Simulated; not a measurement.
PdRh: the effect of functional

PdRh:

```xyz
2
Lattice="1.3700 0.7909 4.4651 -1.3700 0.7909 4.4651 0.0000 -1.5819 4.4651" Properties=species:S:1:pos:R:3 pbc="T T T"
Pd    0.0000    0.0000    0.0000
Rh    0.0000    0.0000    6.6976
```

The cell comes from a database or a generator and needn't be the stable form of this composition.

The cell isn't the ideal one: volume scaled by 0.98.

Alike in all runs:

* Program: an electronic-structure code
* Task: single point
* Potentials or basis: all-electron LAPW, scalar-relativistic
* Cutoff: 269 eV (chosen from the basis error)
* Basis error allowed: 0.001 eV/atom
* k mesh: 11 × 11 × 11
* Occupations: fermi-dirac, width 0.05 eV
* Spin: no spin polarisation

| functional | pressure (GPa) |
| --- | --- |
| LDA | -13.6 |
| PBEsol | -7.8 |
| r2SCAN | ? |

Question: What does the run with functional r2SCAN give?

Answer: Pressure -3.3 GPa.

Timing: 3 timed runs behind this (inputs of 2 atoms) took 93 s to 1.9 min of wall time each, on one thread of Arm Neoverse N1. The hosts were shared, so the times are rough. The program was a development build.
